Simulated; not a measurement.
Density of states of Na₃YCl₆ (R-3, a = 7.123 Å, b = 7.123 Å, c = 18.864 Å, α = 90.00°, β = 90.00°, γ = 120.00°), in states per eV and primitive cell, averaged over bins of 0.3 eV. Method: DFT PBE, scalar-relativistic, plane waves, PAW.

Cutoff 420 eV; k points 6×6×6 on the computed 10-atom cell (Γ-centred); Gaussian smearing, width 0.02 eV; no spin polarisation.

The cell is relaxed at this level. The states (both spins) are summed by tetrahedra on a 9×9×9 mesh at the self-consistent density. Energies are bin centres; the table starts no lower than −8 eV and ends at 6 eV, or lower where the solved bands end.

The gap is 5.30 eV at this level, with the zero inside it.

| E − E_F (eV) | total | Cl 3p | Y 4d | Na 3s | Y 5s |
| --- | --- | --- | --- | --- | --- |
| -4.80 | 6.55 | 5.57 | 0.10 | 0.17 | 0.56 |
| -4.50 | 7.41 | 6.06 | 0.81 | 0.44 | 0.04 |
| -4.20 | 15.61 | 13.59 | 1.28 | 0.50 | 0.02 |
| -3.90 | 17.50 | 15.89 | 1.14 | 0.18 | 0.02 |
| -3.60 | 14.48 | 13.44 | 0.71 | 0.12 | 0.02 |
| -3.30 | 14.31 | 13.75 | 0.20 | 0.19 | 0.02 |
| -3.00 | 23.89 | 23.51 | 0.11 | 0.09 | 0.01 |
| -2.70 | 20.26 | 20.09 | 0.05 | 0.03 | 0.00 |
| -2.40 | 0.00 | 0.00 | 0.00 | 0.00 | 0.00 |
| -2.10 | 0.00 | 0.00 | 0.00 | 0.00 | 0.00 |
| -1.80 | 0.00 | 0.00 | 0.00 | 0.00 | 0.00 |
| -1.50 | 0.00 | 0.00 | 0.00 | 0.00 | 0.00 |
| -1.20 | 0.00 | 0.00 | 0.00 | 0.00 | 0.00 |
| -0.90 | 0.00 | 0.00 | 0.00 | 0.00 | 0.00 |
| -0.60 | 0.00 | 0.00 | 0.00 | 0.00 | 0.00 |
| -0.30 | 0.00 | 0.00 | 0.00 | 0.00 | 0.00 |
| 0.00 | 0.00 | 0.00 | 0.00 | 0.00 | 0.00 |
| 0.30 | 0.00 | 0.00 | 0.00 | 0.00 | 0.00 |
| 0.60 | 0.00 | 0.00 | 0.00 | 0.00 | 0.00 |
| 0.90 | 0.00 | 0.00 | 0.00 | 0.00 | 0.00 |
| 1.20 | 0.00 | 0.00 | 0.00 | 0.00 | 0.00 |
| 1.50 | 0.00 | 0.00 | 0.00 | 0.00 | 0.00 |
| 1.80 | 0.00 | 0.00 | 0.00 | 0.00 | 0.00 |
| 2.10 | 0.00 | 0.00 | 0.00 | 0.00 | 0.00 |
| 2.40 | 0.00 | 0.00 | 0.00 | 0.00 | 0.00 |
| 2.70 | 18.77 | 1.82 | 15.32 | 0.56 | 0.04 |
| 3.00 | 1.42 | 0.14 | 1.04 | 0.12 | 0.02 |
| 3.30 | 0.49 | 0.03 | 0.02 | 0.29 | 0.06 |
| 3.60 | 0.91 | 0.06 | 0.08 | 0.50 | 0.10 |
| 3.90 | 2.49 | 0.19 | 0.68 | 1.02 | 0.15 |
| 4.20 | 2.76 | 0.23 | 1.14 | 0.84 | 0.06 |
| 4.50 | 7.37 | 0.85 | 3.69 | 1.20 | 0.17 |
| 4.80 | 4.74 | 0.59 | 1.82 | 1.10 | 0.25 |
| 5.10 | 3.57 | 0.35 | 0.44 | 1.55 | 0.19 |
| 5.40 | 7.54 | 0.52 | 0.49 | 2.33 | 0.63 |
| 5.70 | 4.79 | 0.27 | 0.19 | 1.26 | 0.28 |

The columns after the total are the main Löwdin projections on the occupied valence shells of the potentials; 3 others are left out. The rest of the total lies in those, in shells that are empty in the free atom, which aren't projected, and between the atoms.

Whether Na3YCl6 exists in this form wasn't checked.

Run times: 4 timed runs behind this needed 2.2 s to 1.9 min of wall time each, on 1 to 2 threads of Arm Neoverse V2 (where recorded). Of these: PBE single point, 1.9 min on 2 threads. Launch command of the longest: `dft run input.yaml --threads 2 --pin off --max-ram 5120MiB --backend cpu --events-out ev --progress --plain --runs-dir out`. Some hosts were shared, so the times are rough. The program was a development build.
